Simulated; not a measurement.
The cell is COD entry 9008878, as deposited and not checked against the literature; nothing was relaxed. It differs from other determinations.

ZnS: DFT, PBE, PAW with the program's default frozen-core files, scalar-relativistic.

```yaml
crystal:
  lattice:
    - [3.8109987816, 0.0, 0.0]
    - [-1.9054993908, 3.3004217586, 0.0]
    - [0.0, 0.0, 6.234]
  atoms:
    - { symbol: Zn, position: [0.3333333333, 0.6666666667, 0.0] }
    - { symbol: Zn, position: [0.6666666667, 0.3333333333, 0.5] }
    - { symbol: S, position: [0.3333333333, 0.6666666667, 0.385] }
    - { symbol: S, position: [0.6666666667, 0.3333333333, 0.885] }
kpoints:
  mp_grid: { grid: [8, 8, 5] }
  band_path:
    path:
      - [0.0, 0.0, 0.0]
      - [0.5, 0.0, 0.0]
      - [0.3333333333, 0.3333333333, 0.0]
      - [0.0, 0.0, 0.0]
      - [0.0, 0.0, 0.5]
      - [0.5, 0.0, 0.5]
      - [0.3333333333, 0.3333333333, 0.5]
      - [0.0, 0.0, 0.5]
      - [0.5, 0.0, 0.5]
    npoints: 8
scf:
  occupations: { method: fermi_dirac, width: 0.03 }
hamiltonian:
  xc: pbe
  pseudopotentials: { kind: paw }
output:
  forces: true
  stress: true
  eigenvalues: true
  efg: { contact_densities: true }
  populations: true
  bader: true
  dos: { projected: true, de: 0.2, e_range: [-14, 8] }
```

Output:

```
Engine: dft
Pseudopotentials: kind: paw
Pseudopotential: Zn, paw, valence charge 12, recommended cutoff 420 eV (normal)
Pseudopotential: S, paw, valence charge 6, recommended cutoff 420 eV (normal)
Functional definition: PBE
  parameter kappa = 0.804
  parameter beta = 0.06672455060314922
  exchange = pbe_x(kappa = kappa, mu = beta*pi^2/3)
  correlation = pbe_c(beta = beta)
Crystal: 4 atoms, lattice volume = 78.411 Å³
Basis set: ecut = 420 eV, 1521 PW (Γ), exchange–correlation on 54×54×90 points (8 copies of the dense FFT grid, shifted against one another)
Bands: 22, of which v1, the nominal top of the filled ones, is band 18 counted from 1 (17 counted from 0)
Symmetry: 12 space group operations
Space group: P63mc (ITA 186), of the structure as read, at distance tolerance 4.3e-5 Å
k-points: 30 of 320 (time reversal used)
Non-local potential: Zn, projectors of the file, l = 0: 2, l = 1: 2, l = 2: 3, l = 3: 1
Non-local potential: S, projectors of the file, l = 0: 2, l = 1: 2, l = 2: 2
PAW form: soft (Blöchl's): semilocal exchange-correlation on the pseudo side does not see the compensation charge
PAW one-centre angular grid: Zn, 590 points (default); XC on 64 Gauss nodes
PAW one-centre angular grid: S, 110 points (default); XC on 64 Gauss nodes
Initial density: superposition of atomic densities (neutral atoms: chi_scale 0, normalization atom), corrected by the library's trained network
Initial wavefunctions: pseudopotential atomic-orbital guess
Functional: x = pbe(κ = 0.804, μ = 0.2195149727645171), c = pbe(β = 0.06672455060314922)
SCF iter   1: F=—  HF=-8445.420142 eV  |F-HF|=—  |Δ(HF+E_count)|=         —  Δρ=5.11e-4  dr2=1.80e-4  ethr=1.77e-3  ⟨swp⟩=6.2  Hψ=3271  notcnv=0
preconditioner: auto → Resta (q_TF=auto, 2.396 Å⁻¹)  ε∞=6.6  [insulator: Δε(μ)=2.242 eV  Ē_g=10.665 eV  σ=0.030 eV  W_gap=1.00  n_scr=22 (ndim 8)  ℏωp=25.2 eV  f_vac=0.040  D(μ)=0.00/eV (n_scr^D=0)  ε∞_Penn≈6.6]
SCF iter   2: F=—  HF=-8445.420414 eV  |F-HF|=—  |Δ(HF+E_count)|=   2.71e-4  Δρ=4.21e-4  dr2=1.11e-4  ethr=5.00e-7  ⟨swp⟩=2.6  Hψ=1558  notcnv=0
SCF iter   3: F=—  HF=-8445.420504 eV  |F-HF|=—  |Δ(HF+E_count)|=   9.07e-5  Δρ=1.76e-4  dr2=1.42e-5  ethr=3.07e-7  ⟨swp⟩=2.0  Hψ=1171  notcnv=0
SCF iter   4: F=—  HF=-8445.420441 eV  |F-HF|=—  |Δ(HF+E_count)|=   6.36e-5  Δρ=7.86e-5  dr2=5.41e-6  ethr=3.95e-8  ⟨swp⟩=2.0  Hψ=1169  notcnv=0
SCF iter   5: F=—  HF=-8445.420440 eV  |F-HF|=—  |Δ(HF+E_count)|=   4.65e-7  Δρ=3.25e-5  dr2=7.29e-7  ethr=1.50e-8  ⟨swp⟩=2.7  Hψ=1132  notcnv=0
SCF iter   6: F=-8445.420441 eV  HF=-8445.420441 eV  |F-HF|=3.69e-8  |Δ(HF+E_count)|=   4.24e-7  Δρ=9.92e-6  dr2=6.19e-8  ethr=2.78e-10  ⟨swp⟩=3.0  Hψ=2824  notcnv=0
SCF 1 converged in 6 iterations: F = -8445.420441 eV  dr2 = 6.19e-8
  greatest PAW one-centre occupation: 0.984 electrons in one spin orbital (limit 2), on the Zn atom at site 1 (counted from 0), in its partial waves of l = 2
NSCF: frozen V_eff on 65 k-points
SCF converged after 6 iterations
Free energy (F): -8445.420441 eV
Harris-Foulkes:  -8445.420441 eV  (|F-HF|=3.69e-8)
Internal energy: -8445.420441 eV  (E = F + TS)
E sigma→0 (E₀):  -8445.420441 eV
Fermi energy:    7.004531 eV
--- Per-component energies (eV) ---
  E_band       = 12.309029
  E_kinetic    = 477.241331
  E_local      = -4081.368111  (includes V_loc(G=0)·N_el)
  E_nonlocal   = 1285.435437
  E_hartree    = 1707.469486
  E_xc         = -469.097822
  E_vxc        = -279.503108  (∫ρ·V_xc dr)
  E_paw        = -4856.936075  (= ΣΔE_a)
  E_vpaw       = -804.430451  (= ΣTr[D̂ρ^β])
  E_aug_tail   = -0.000743  (compensation charges beyond the density's cutoff)
  E_ewald      = -2508.163944
  E_smearing   = -0.000000  (= −TS)
  E_closure    = -0.000000  (closes the sum)
  Σ components = -8445.420441   (vs F -8445.420441, Δ=0.00e0)
--- Forces (eV/Å), atoms counted from 1 ---
  atom   1  Zn     0.00000000    -0.00000000     0.31948793
  atom   2  Zn    -0.00000000     0.00000000     0.31948793
  atom   3  S      0.00000000    -0.00000000    -0.31949478
  atom   4  S      0.00000000     0.00000000    -0.31949478
  max |Σ_I F_I| component: 1.37e-5 eV/Å
--- Stress (GPa, compression-positive) ---
        3.006837       0.000000       0.000000
       -0.000000       3.006837      -0.000000
        0.000000       0.000000       0.982166
  P = ⅓ Tr σ = 2.3319 GPa (23.319 kbar)
--- PAW observables at the nuclei: V_zz in 10²¹ V/m², potentials from the cell's mean, atoms counted from 1 ---
  atom   1  Zn V_zz =    +1.816618   η = 0.0000   by run symmetry: allowed
            electrostatic potential = -3941.658174 V   contact ρ = 166603.904856 e/Å³
  atom   2  Zn V_zz =    +1.816618   η = 0.0000   by run symmetry: allowed
            electrostatic potential = -3941.658174 V   contact ρ = 166603.904856 e/Å³
  atom   3  S  V_zz =    -0.620944   η = 0.0000   by run symmetry: allowed
            electrostatic potential = -1633.130234 V   contact ρ = 19764.942026 e/Å³
  atom   4  S  V_zz =    -0.620944   η = 0.0000   by run symmetry: allowed
            electrostatic potential = -1633.130234 V   contact ρ = 19764.942026 e/Å³
--- Band table (eV; the first three rows and the last of 30) ---
  k-point 0: bands = ["-7.3305", "-6.4063", "-0.4999", "-0.4999", "-0.4354", "-0.4354", "-0.4266", "-0.0180", "-0.0180", "0.0620", "0.0620", "0.2205", "0.7008", "5.0088", "5.0088", "5.8552", "5.8552", "5.8661", "8.1137", "8.8581", "12.1424", "12.1424"]
  k-point 1: bands = ["-7.2544", "-6.5097", "-0.4961", "-0.4961", "-0.4440", "-0.4440", "-0.4312", "-0.1077", "-0.0084", "-0.0084", "0.0562", "0.0562", "1.3513", "5.0838", "5.0838", "5.0968", "5.7677", "5.7677", "8.7672", "8.9652", "12.1811", "12.1956"]
  k-point 2: bands = ["-7.0451", "-6.7624", "-0.4838", "-0.4838", "-0.4639", "-0.4639", "-0.4241", "-0.3446", "0.0146", "0.0146", "0.0393", "0.0393", "2.4679", "3.7769", "5.2853", "5.2853", "5.5460", "5.5460", "9.2423", "9.3901", "12.2364", "12.3987"]
  k-point 29: bands = ["-6.1717", "-6.1282", "-0.3653", "-0.3138", "-0.3071", "-0.2473", "-0.1312", "-0.1289", "-0.0062", "-0.0032", "0.2945", "0.3401", "1.0565", "1.1854", "2.6987", "3.1776", "4.3840", "4.6174", "10.2942", "10.6122", "11.9026", "12.3172"]
--- Löwdin populations: 4 sites ---
  site symbol       q [e]
     0     Zn     10.7167
     1     Zn     10.7167
     2      S      7.0873
     3      S      7.0873
  spilling = 0.010888 (of n_electrons = 36.000000)
--- Bader charges: 4 sites ---
  site symbol  charge [e]  shift [e]
     0     Zn      0.8920     0.0035
     1     Zn      0.8920     0.0035
     2      S     -0.8920     0.0035
     3      S     -0.8920     0.0035
  estimated error of the sums over rays = 4.0e-4 e
```

populations.tsv:

```
# site	symbol	l	j	q
# orbitals = lowdin
# n_electrons = 36.000000
# spilling = 0.010888
0	Zn	0_4S	-	0.742122
0	Zn	2_3D	-	9.974571
1	Zn	0_4S	-	0.742122
1	Zn	2_3D	-	9.974571
2	S	0_3S	-	1.853104
2	S	1_3P	-	5.234218
3	S	0_3S	-	1.853104
3	S	1_3P	-	5.234218
```

bader_charges.tsv:

```
# site	symbol	x_ang	y_ang	z_ang	partial_charge_e	electrons	volume_ang3	relative_density_drop	shared_charge_e	partial_wave_shift_e
# quadrature_error_electrons = 4.0e-4
0	Zn	0.0000	2.2003	0.0000	0.89199	29.10801	13.61	-	0.89199	0.00347
1	Zn	1.9055	1.1001	3.1170	0.89198	29.10802	13.61	-	0.89198	0.00347
2	S	0.0000	2.2003	2.4001	-0.89201	16.89201	25.60	-	-0.89201	0.00347
3	S	1.9055	1.1001	5.5171	-0.89196	16.89196	25.60	-	-0.89196	0.00347
```

Time and hardware: the run behind this (4 atoms in its input) took 32 s of wall time on one thread (processor not recorded). The program was a development build.
